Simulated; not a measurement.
# AuSb2: pressure against volume

AuSb2, Fm-3m, a = 6.837 Å. The structure is a COD entry; whether it is the stable form wasn't checked. The program: r2SCAN, PAW, 500 eV, Γ-centred 10×10×10 mesh on 3 atoms, Gaussian smearing 0.10 eV; no spin polarisation. Symmetry fixes shape and atoms, so the cell is only scaled; pressure is positive in compression.

| V (Å³/atom) | P (GPa) |
| --- | --- |
| 25.040 | ? |
| 25.839 | 2.56 |
| 26.638 | 0.00 |
| 27.437 | -2.15 |
| 28.236 | -3.93 |

Task: Take V0 = 26.638 Å³/atom, fit the third-order Birch–Murnaghan form to the other rows, and predict the missing pressure.

Result: With the Eulerian strain f = ½[(V0/V)^(2/3) − 1] and y = P/[3f(1 + 2f)^(5/2)], the form is the line y = B0 + 1.5 B0 (B0′ − 4) f. Rows (f, y): 0.01026, 79.1; -0.00975, 77.2; -0.01905, 75.8. Means f = -0.006180, y = 77.367; Σ(Δf)² = 0.0004487, ΣΔfΔy = 0.04925; the slope is their ratio. y = 78.05 + 109.8 f GPa, so B0 = 78.0 GPa and B0′ = 4 + 2 × (109.8)/(3 × 78.05) = 4.94. At V = 25.040, f = 0.02105, y = 80.36 and P = 5.63 GPa. The run gave 5.63 GPa, the same to the digits shown. The form still works here, 33 % of the fitted range beyond its end.

Spin–orbit coupling is left out, which can shift energies with elements as heavy as these.

Wall time of the runs with 3 atoms in the input, where recorded: r2SCAN single point (3 runs), 15 to 16 s each on one thread (processor not recorded); r2SCAN cell relaxation, 32 s on one thread of Arm Neoverse V1. This isn't a like-for-like benchmark. Some hosts were shared with other jobs. The program was a development build.
